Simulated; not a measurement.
GaP:

```
CELL_PARAMETERS angstrom
3.84172 0.00000 0.00000
-1.92086 3.32703 0.00000
0.00000 0.00000 6.33293
ATOMIC_POSITIONS crystal
Ga 0.33333 0.66667 0.00005
Ga 0.66667 0.33333 0.50005
P 0.33333 0.66667 0.37395
P 0.66667 0.33333 0.87395
```

Measurements of this composition are mostly on another form, of space group No. 216.

| Item | Value |
| --- | --- |
| Program | unnamed code |
| Task | relaxation of cell and atoms |
| Functional | RPBE |
| Potentials or basis | built-in PAW |
| Cutoff | 420 eV (not typed: the program's choice for these potentials) |
| k mesh | 8 × 8 × 4 |
| Occupations | fermi-dirac, width 0.05 eV |
| Spin | no spin polarisation |

At the start: volume 20.24 Å³/atom.

Problem. Where does the relaxation end?

Solution. It ends after 5 steps and the volume is 21.43 Å³/atom (+5.9 %); space group P6_3mc (No. 186, to 0.05 Å).

The path:
| step | energy change (eV) | largest force (eV/Å) | volume (Å³) |
| --- | --- | --- | --- |
| 1 | 0.0000 | 0.0051 | 80.94 |
| 2 | -0.0581 | 0.0029 | 84.19 |
| 3 | -0.0639 | 0.0001 | 85.56 |
| 4 | -0.0639 | 0.0001 | 85.71 |
| 5 | -0.0652 | 0.0001 | 85.71 |

Final structure:
```cif
data_structure
_symmetry_space_group_name_H-M 'P 1'
_symmetry_Int_Tables_number 1
_cell_length_a 3.9174
_cell_length_b 3.9174
_cell_length_c 6.4488
_cell_angle_alpha 90.000
_cell_angle_beta 90.000
_cell_angle_gamma 120.000
_cell_volume 85.71
loop_
_atom_site_label
_atom_site_type_symbol
_atom_site_fract_x
_atom_site_fract_y
_atom_site_fract_z
_atom_site_occupancy
Ga1 Ga 0.33333 0.66667 0.99985 1
Ga2 Ga 0.66667 0.33333 0.49985 1
P1 P 0.33333 0.66667 0.37415 1
P2 P 0.66667 0.33333 0.87415 1
```

Caveat: the plane-wave basis is chosen anew once the cell has moved, so the energies of steps on either side of that aren't comparable; the PAW data sets come from PBE, with cores solved anew for the run's functional, which leaves a small shift of forces and pressure.

Timing: the RPBE cell relaxation behind this (4 atoms in its input) took 16 s of wall time on 2 threads of Intel Xeon at 2.7 GHz, with a peak memory of 0.4 GiB. Command: `dft run input.yaml --threads 2 --pin off --max-ram 5632MiB --backend cpu --events-out ev --progress --plain --runs-dir out`. The host was shared with other jobs. The program was a development build.
